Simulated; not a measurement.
HgTe: strain energy, fitted

HgTe, P3_121, a = 4.675 Å, c = 10.386 Å. This isn't the usual stable structure of the compound. The program: r2SCAN, PAW, 500 eV, Γ-centred 6×6×4 mesh on 6 atoms, Gaussian smearing 0.02 eV; no spin polarisation. Series: biaxial strain in the a-b plane, c and atoms relaxed; x is the strain in per cent. y is the free energy over the unstrained cell, V0 = 32.764 Å³/atom.

| x (%) | y (meV/atom) |
| --- | --- |
| -3.0 | ? |
| -2.0 | 2.19 |
| -1.0 | 0.52 |
| 0.0 | 0.00 |
| 1.0 | 0.42 |
| 2.0 | 1.63 |
| 3.0 | 3.48 |

Q: Fit y = c2 x² + c3 x³ to the other rows, turn c2 into a modulus, and predict the missing energy.

A: Least squares on the rows shown. y = 0.4811 x² − 0.03205 x³. In eV per unit strain² c2 is 4.811; M is the biaxial modulus (E = M V0 ε²): 4.811 × 160.2 / (32.764) = 24 GPa. At x = -3.0 the fit asked for gives 5.20 meV/atom. The run gave 5.21 meV/atom, so the fit is 0.01 meV/atom too low, within the rms miss on the fitted rows (0.02 meV/atom).

Spin–orbit coupling is left out, which can shift energies with elements as heavy as these.

Timing: 14 of the runs behind this (inputs of 6 atoms) needed 46 s to 3.4 min of wall time each (median 77 s), on one thread of AMD EPYC 9R45 (Zen 5) or Arm Neoverse V2. The hosts were shared, and the program was a development build.
